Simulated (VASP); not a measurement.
# AlPt (P2_13) in VASP: notebook

The runs below take AlPt through single point, with PBEsol+U.

Program: VASP 6.6.1. These are calculated values, not measurements. Logs are shortened: lines on timing, memory, paths and dates and some standing lists are left out, and cuts for length are marked.

## Step 1: The crystal as given

Symmetry: P2_13, No. 198, cubic system. Conventional cell: a = 4.879 Å, b = 4.879 Å, c = 4.879 Å, α = 90.00°, β = 90.00°, γ = 90.00°. Around Pt (site symmetry 3) lie 7 Al at 2.60 to 2.63 Å. Al (site symmetry 3) is surrounded by 7 Pt at 2.60 to 2.63 Å.

The cell is a database's computed one.

## Step 2: Single point, PBEsol+U

File INCAR:

```
SYSTEM = AlPt
PREC = Accurate
ENCUT = 520
EDIFF = 1E-6
ISMEAR = -1
SIGMA = 0.05
LREAL = .False.
LASPH = .True.
NELM = 60
ALGO = Fast
ISIF = 2
LWAVE = .False.
LCHARG = .False.
LMAXMIX = 4
LDAU = .True.
LDAUTYPE = 2
LDAUL = 2 -1
LDAUU = 3 0
LDAUJ = 0 0
LDAUPRINT = 1
GGA = PS
NBANDS = 36
```

File KPOINTS:

```
Automatic mesh
0
Gamma
  5 5 5
  0 0 0
```

File POSCAR:

```
AlPt
1.0
    4.8789320700      0.0000000000      0.0000000000
    0.0000000000      4.8789320700      0.0000000000
    0.0000000000      0.0000000000      4.8789320700
Pt Al
4 4
Direct
    0.8449369400      0.6550630600      0.3449369400
    0.6550630600      0.3449369400      0.8449369400
    0.3449369400      0.8449369400      0.6550630600
    0.1550630600      0.1550630600      0.1550630600
    0.1559679000      0.3440321000      0.6559679000
    0.3440321000      0.6559679000      0.1559679000
    0.6559679000      0.1559679000      0.3440321000
    0.8440321000      0.8440321000      0.8440321000
```

Potentials or basis: VASP PAW PBE potentials, release 64 (Pt, Al).

Command:

```
$ cat potpaw_PBE.64/Pt/POTCAR potpaw_PBE.64/Al/POTCAR > POTCAR
$ mpirun -np 1 vasp_std > vasp.out
```

OUTCAR:

```text
SYSTEM = AlPt
   PREC = Accurate
   ENCUT = 520
   EDIFF = 1E-6
   ISMEAR = -1
   LREAL = .False.
   LASPH = .True.
   NELM = 60
   ISIF = 2
   GGA = PS

 ion  position               nearest neighbor table
   1  0.845  0.655  0.345-   6 2.60   7 2.60   8 2.60   7 2.61   8 2.61   6 2.61   5 2.63   2 3.02
                             2 3.02   3 3.02   4 3.02   3 3.02   4 3.02
   2  0.655  0.345  0.845-   5 2.60   7 2.60   8 2.60   5 2.61   7 2.61   8 2.61   6 2.63   1 3.02
                             1 3.02   3 3.02   3 3.02   4 3.02   4 3.02
   3  0.345  0.845  0.655-   5 2.60   6 2.60   8 2.60   6 2.61   5 2.61   8 2.61   7 2.63   1 3.02
                             4 3.02   2 3.02   2 3.02   1 3.02   4 3.02
   4  0.155  0.155  0.155-   5 2.60   6 2.60   7 2.60   7 2.61   6 2.61   5 2.61   8 2.63   2 3.02
                             3 3.02   1 3.02   3 3.02   1 3.02   2 3.02
   5  0.156  0.344  0.656-   2 2.60   3 2.60   4 2.60   3 2.61   4 2.61   2 2.61   1 2.63   8 3.02
                             6 3.02   6 3.02   8 3.02   7 3.02   7 3.02
   6  0.344  0.656  0.156-   1 2.60   3 2.60   4 2.60   1 2.61   3 2.61   4 2.61   2 2.63   8 3.02
                             5 3.02   5 3.02   7 3.02   7 3.02   8 3.02
   7  0.656  0.156  0.344-   1 2.60   2 2.60   4 2.60   2 2.61   1 2.61   4 2.61   3 2.63   8 3.02
                             8 3.02   5 3.02   6 3.02   6 3.02   5 3.02
   8  0.844  0.844  0.844-   1 2.60   2 2.60   3 2.60   3 2.61   2 2.61   1 2.61   4 2.63   5 3.02
                             6 3.02   7 3.02   7 3.02   5 3.02   6 3.02

  LATTYP: Found a simple cubic cell.
 ALAT       =     4.8789320700

  Lattice vectors:

 A1 = (   4.8789320700,   0.0000000000,   0.0000000000)
 A2 = (   0.0000000000,   4.8789320700,   0.0000000000)
 A3 = (   0.0000000000,   0.0000000000,   4.8789320700)

Analysis of symmetry for initial positions (statically):
=====================================================================
 Subroutine PRICEL returns:
 Original cell was already a primitive cell.

 Routine SETGRP: Setting up the symmetry group for a
 simple cubic supercell.

 Subroutine GETGRP returns: Found 12 space group operations
 (whereof  3 operations were pure point group operations)
 out of a pool of 48 trial point group operations.

The static configuration has the point symmetry C_3 .
 The point group associated with its full space group is T   .

Analysis of symmetry for dynamics (positions and initial velocities):
=====================================================================
 Subroutine PRICEL returns:
 Original cell was already a primitive cell.

 Routine SETGRP: Setting up the symmetry group for a
 simple cubic supercell.

 Subroutine GETGRP returns: Found 12 space group operations
 (whereof  3 operations were pure point group operations)
 out of a pool of 48 trial point group operations.

The dynamic configuration has the point symmetry C_3 .
 The point group associated with its full space group is T   .

 Subroutine INISYM returns: Found 12 space group operations
 (whereof  3 operations are pure point group operations),
 and found     1 'primitive' translations

----------------------------------------------------------------------------------------

                                     Primitive cell

  volume of cell :     116.1380

  direct lattice vectors                    reciprocal lattice vectors
     4.878932070  0.000000000  0.000000000     0.204962886  0.000000000  0.000000000
     0.000000000  4.878932070  0.000000000     0.000000000  0.204962886  0.000000000
     0.000000000  0.000000000  4.878932070     0.000000000  0.000000000  0.204962886

  length of vectors
[... 66 lines left out ...]
   dimension x,y,z NGXF=    72 NGYF=   72 NGZF=   72
   ions per type =               4   4
   NGX,Y,Z   is equivalent  to a cutoff of  12.27, 12.27, 12.27 a.u.
   NGXF,Y,Z  is equivalent  to a cutoff of  24.53, 24.53, 24.53 a.u.
 SYSTEM =  AlPt
   PREC   = accura    normal or accurate (medium, high low for compatibility)
   ISTART =      0    job   : 0-new  1-cont  2-samecut
   ICHARG =      2    charge: 1-file 2-atom 10-const
   ISPIN  =      1    spin polarized calculation?
   LNONCOLLINEAR =      F non collinear calculations
   LSORBIT =      F    spin-orbit coupling
   LASPH  =      T    aspherical Exc in radial PAW
   ENCUT  =  520.0 eV  38.22 Ry    6.18 a.u.   9.07  9.07  9.07*2*pi/ulx,y,z
   NELM   =     60;   NELMIN=  2; NELMDL= -5     # of ELM steps
   EDIFF  = 0.1E-05   stopping-criterion for ELM
   LREAL  =      F    real-space projection
   EDIFFG = 0.1E-04   stopping-criterion for IOM
   NSW    =      0    number of steps for IOM
   IBRION =     -1    ionic relax: 0-MD 1-quasi-New 2-CG
   NFREE  =      0    steps in history (QN), initial steepest desc. (CG)
   ISIF   =      2    stress and relaxation
   ISYM   =      2    0-nonsym 1-usesym 2-fastsym
   POTIM  = 0.5000    time-step for ionic-motion
   TEBEG  =    0.0;   TEEND  =   0.0 temperature during run
   PSTRESS=    0.0 pullay stress
   NELECT =      52.0000    total number of electrons
   NUPDOWN=      -1.0000    fix difference up-down
   EMIN   =  10.00;   EMAX   =-10.00  energy-range for DOS
   EFERMI =   0.00;   METHOD = LEGACY
   ISMEAR =    -1;   SIGMA  =   0.05  broadening in eV -4-tet -1-fermi 0-gaus
   EFERMI_NEDOS =   21; number of points for ismear=-14 and -15
   IALGO  =     68    algorithm
   IMIX   =      4    mixing-type and parameters
     AMIX     =   0.40;   BMIX     =  1.00
     AMIX_MAG =   1.60;   BMIX_MAG =  1.00
  volume/ion in A,a.u.               =      14.52        97.97
  Fermi-wavevector in a.u.,A,eV,Ry     =   1.252423  2.366737 21.341614  1.568564
  Thomas-Fermi vector in A             =   2.386324
   LORBIT       =      0    0 simple, 1 ext, 2 COOP (PROOUT), +10 PAW based schemes
 LDA+U is selected, type is set to LDAUTYPE =  2
   angular momentum for each species LDAUL =     2   -1
   U (eV)           for each species LDAUU =   3.0  0.0
   J (eV)           for each species LDAUJ =   0.0  0.0
   GGA     = PS    functional components
   LHFCALC =     F    Hartree Fock is set to
   AEXX    =    0.0000 exact exchange contribution
   IVDW    =     0    specifies the selected vdW correction
   LEPSILON=     F    determine dielectric tensor
   LRPA    =     F    only Hartree local field effects (RPA)
 non-spin polarized calculation
 RMM-DIIS sequential band-by-band and
  energy-cutoff  :      520.00
  volume of cell :      116.14
 maximum number of plane-waves:      3145
   NGX = 19   NGY = 19   NGZ = 19

atom =   1  type =  1  l = 2

 onsite density matrix

spin component  1
[... 116 lines left out ...]
  o =  0.8419  v =  0.1882  0.5411 -0.2166 -0.7294 -0.3047  0.0000  0.0000  0.0000  0.0000  0.0000      0.0000  0.0000  0.0000  0.0000  0.0000  0.0000  0.0000  0.0000  0.0000  0.0000
  o =  0.8419  v =  0.0000  0.0000  0.0000  0.0000  0.0000  0.1882  0.5411 -0.2166 -0.7294 -0.3047      0.0000  0.0000  0.0000  0.0000  0.0000  0.0000  0.0000  0.0000  0.0000  0.0000
  o =  0.8419  v =  0.0000  0.0000  0.0000  0.0000  0.0000  0.7335 -0.5298 -0.3047 -0.2037  0.2166      0.0000  0.0000  0.0000  0.0000  0.0000  0.0000  0.0000  0.0000  0.0000  0.0000
  o =  0.8419  v =  0.7335 -0.5298 -0.3047 -0.2037  0.2166  0.0000  0.0000  0.0000  0.0000  0.0000      0.0000  0.0000  0.0000  0.0000  0.0000  0.0000  0.0000  0.0000  0.0000  0.0000
  o =  0.8545  v = -0.5774 -0.5774 -0.0000 -0.5774  0.0000  0.0000  0.0000  0.0000  0.0000  0.0000      0.0000  0.0000  0.0000  0.0000  0.0000  0.0000  0.0000  0.0000  0.0000  0.0000
  o =  0.8545  v =  0.0000  0.0000  0.0000  0.0000  0.0000 -0.5774 -0.5774 -0.0000 -0.5774  0.0000      0.0000  0.0000  0.0000  0.0000  0.0000  0.0000  0.0000  0.0000  0.0000  0.0000
  o =  0.8587  v =  0.0000  0.2643  0.3325 -0.2643  0.8658  0.0000  0.0000  0.0000  0.0000  0.0000      0.0000  0.0000  0.0000  0.0000  0.0000  0.0000  0.0000  0.0000  0.0000  0.0000
  o =  0.8587  v =  0.0000  0.0000  0.0000  0.0000  0.0000  0.0000  0.2643  0.3325 -0.2643  0.8658      0.0000  0.0000  0.0000  0.0000  0.0000  0.0000  0.0000  0.0000  0.0000  0.0000
  o =  0.8587  v =  0.3052 -0.1526  0.8658 -0.1526 -0.3325  0.0000  0.0000  0.0000  0.0000  0.0000      0.0000  0.0000  0.0000  0.0000  0.0000  0.0000  0.0000  0.0000  0.0000  0.0000
  o =  0.8587  v =  0.0000  0.0000  0.0000  0.0000  0.0000  0.3052 -0.1526  0.8658 -0.1526 -0.3325      0.0000  0.0000  0.0000  0.0000  0.0000  0.0000  0.0000  0.0000  0.0000  0.0000

 number of electron      51.9999994 magnetization

 Free energy of the ion-electron system (eV)
  ---------------------------------------------------
  ext. energy  EPLUGINS =         0.00000000
  ---------------------------------------------------
  free energy    TOTEN  =       -44.47116506 eV

  energy without entropy =      -44.45488565  energy(sigma->0) =      -44.46302535

 E-fermi :  10.1417     XC(G=0): -12.2419

 val. band max:       10.1251045133   @ k =   0.4000   0.4000   0.4000
 cond. band min:      10.2397510918   @ k =   0.4000   0.4000   0.0000
 fundamental gap:      0.1146465785
 Fermi energy:        10.1417271997

 k-point     1 :       0.0000    0.0000    0.0000
  band No.  band energies     occupation
      1      -0.8437      2.00000
      2       3.0399      2.00000
      3       3.0399      2.00000
      4       3.0399      2.00000
      5       4.4816      2.00000
      6       4.4816      2.00000
[... 418 lines left out ...]
     35      17.3899      0.00000
     36      17.6248      0.00000

------------------------ aborting loop because EDIFF is reached ----------------------------------------

  FORCE on cell =-STRESS in cart. coord.  units (eV):
  Direction    XX          YY          ZZ          XY          YZ          ZX
  --------------------------------------------------------------------------------------
  -------------------------------------------------------------------------------------
  Total       -4.1527652     -4.1527652     -4.1527652     -0.0000000     -0.0000000      0.0000000
  in kB      -57.2893167    -57.2893167    -57.2893167     -0.0000000     -0.0000000      0.0000000
  external PRESSURE =     -57.2893167 kB  Pullay stress =       0.0000000 kB

 VOLUME and BASIS-vectors are now :
 -----------------------------------------------------------------------------
  energy-cutoff  :      520.00
  volume of cell :      116.14
      direct lattice vectors                 reciprocal lattice vectors
     4.878932070  0.000000000  0.000000000     0.204962886  0.000000000  0.000000000
     0.000000000  4.878932070  0.000000000     0.000000000  0.204962886  0.000000000
     0.000000000  0.000000000  4.878932070     0.000000000  0.000000000  0.204962886

 POSITION                                       TOTAL-FORCE (eV/Angst)
 -----------------------------------------------------------------------------------
      4.12239      3.19601      1.68292         0.033485     -0.033485      0.033485
      3.19601      1.68292      4.12239        -0.033485      0.033485      0.033485
      1.68292      4.12239      3.19601         0.033485      0.033485     -0.033485
      0.75654      0.75654      0.75654        -0.033485     -0.033485     -0.033485
      0.76096      1.67851      3.20042         0.026755     -0.026755      0.026755
      1.67851      3.20042      0.76096        -0.026755      0.026755      0.026755
      3.20042      0.76096      1.67851         0.026755      0.026755     -0.026755
      4.11798      4.11798      4.11798        -0.026755     -0.026755     -0.026755
 -----------------------------------------------------------------------------------
    total drift:                                0.000000      0.000000      0.000000

  FREE ENERGIE OF THE ION-ELECTRON SYSTEM (eV)
  ---------------------------------------------------
  free  energy   TOTEN  =       -44.4711650591 eV

  energy  without entropy=      -44.4548856499  energy(sigma->0) =      -44.46302535
```

Run time: 68 s. Hardware: 1 thread of AMD EPYC 7R43 (Zen 3), shared host; peak memory 0.18 GiB.

Results:

```yaml
Free_energy: -44.4712 eV
Pressure: -5.7 GPa
Largest_force: 0.058 eV/Å
Band_gap_on_the_k_mesh: none (metal or under the smearing width)
```

Forces on the atoms (eV/Å):
```
Pt   0.033 -0.033  0.033
Pt  -0.033  0.033  0.033
Pt   0.033  0.033 -0.033
Pt  -0.033 -0.033 -0.033
Al   0.027 -0.027  0.027
Al  -0.027  0.027  0.027
Al   0.027  0.027 -0.027
Al  -0.027 -0.027 -0.027
```

Eigenvalues of the final occupation matrices:
| site | spin | trace | eigenvalues |
| --- | --- | --- | --- |
| site 1 d | 1 | 4.26 | 0.84 0.84 0.85 0.86 0.86 |
| site 1 d | 2 | 4.26 | 0.84 0.84 0.85 0.86 0.86 |
| site 2 d | 1 | 4.26 | 0.84 0.84 0.85 0.86 0.86 |
| site 2 d | 2 | 4.26 | 0.84 0.84 0.85 0.86 0.86 |
| site 3 d | 1 | 4.26 | 0.84 0.84 0.85 0.86 0.86 |
| site 3 d | 2 | 4.26 | 0.84 0.84 0.85 0.86 0.86 |
| site 4 d | 1 | 4.26 | 0.84 0.84 0.85 0.86 0.86 |
| site 4 d | 2 | 4.26 | 0.84 0.84 0.85 0.86 0.86 |

Caveat: the PAW data sets were made with another functional, which shifts forces and pressure a little; U without spin polarisation on a metal has little footing; the U is typed as a test and isn't derived for this compound. The run has no spin-orbit coupling, so splittings on Pt are missing.

[end of part 1 of 2]
